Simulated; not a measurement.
Density of states of GaP (R-3m, a = 3.885 Å, b = 3.885 Å, c = 19.304 Å, α = 90.00°, β = 90.00°, γ = 120.00°), in states per eV and primitive cell, averaged over bins of 0.5 eV. Theory: DFT PBE, scalar-relativistic, plane waves, PAW.

Plane waves to 420 eV, a k mesh through Γ of 9×9×9 on the computed 4-atom cell and Gaussian smearing (0.02 eV); no spin polarisation.

The cell is relaxed at this level. The states (both spins) are summed by tetrahedra on a 14×14×14 mesh at the self-consistent density. Energies are bin centres; the table starts no lower than −8 eV and ends at 6 eV, or lower where the solved bands end.

The gap is 0.81 eV at this level, with the zero inside it.

```tsv
E − E_F (eV)	total	P 3p	Ga 4p	Ga 4s	P 3s
-7.50	2.05	0.82	0.17	0.94	0.11
-7.00	1.19	0.51	0.14	0.44	0.08
-6.50	1.35	0.63	0.18	0.47	0.07
-6.00	1.17	0.53	0.14	0.42	0.06
-5.50	0.66	0.29	0.09	0.22	0.06
-5.00	0.90	0.51	0.21	0.12	0.06
-4.50	2.55	1.67	0.62	0.13	0.10
-4.00	2.36	1.53	0.57	0.13	0.11
-3.50	2.30	1.52	0.57	0.12	0.07
-3.00	1.91	1.22	0.49	0.12	0.05
-2.50	1.51	0.94	0.40	0.10	0.04
-2.00	1.94	0.96	0.82	0.09	0.04
-1.50	2.80	1.28	1.34	0.09	0.04
-1.00	1.10	0.62	0.42	0.03	0.01
-0.50	0.21	0.15	0.05	0.00	0.00
0.00	0.00	0.00	0.00	0.00	0.00
0.50	0.13	0.03	0.05	0.01	0.04
1.00	1.03	0.28	0.32	0.11	0.23
1.50	2.30	0.68	0.62	0.40	0.39
2.00	2.71	0.85	0.65	0.58	0.30
2.50	2.42	0.82	0.63	0.50	0.17
3.00	1.79	0.50	0.65	0.21	0.16
3.50	2.75	0.66	1.33	0.16	0.13
4.00	3.26	0.84	1.47	0.17	0.15
4.50	2.82	0.80	1.14	0.15	0.09
5.00	2.45	0.63	0.98	0.14	0.07
5.50	2.11	0.38	0.88	0.10	0.09
```

The columns after the total are the main Löwdin projections on the occupied valence shells of the potentials; 1 other is left out. The rest of the total lies in those, in shells that are empty in the free atom, which aren't projected, and between the atoms.

This form isn't the usual stable structure of the compound.

Run times: 3 timed runs behind this (inputs of 4 atoms) took 5.6 to 85 s of wall time each, on one thread of Arm Neoverse V1 (where recorded). Among them: PBE single point, 85 s. Launch command of the longest: `dft run input.yaml --threads 1 --pin off --max-ram 2560MiB --backend cpu --events-out ev --progress --plain --runs-dir out`. Some hosts were shared, so the times are rough. The program was a development build.
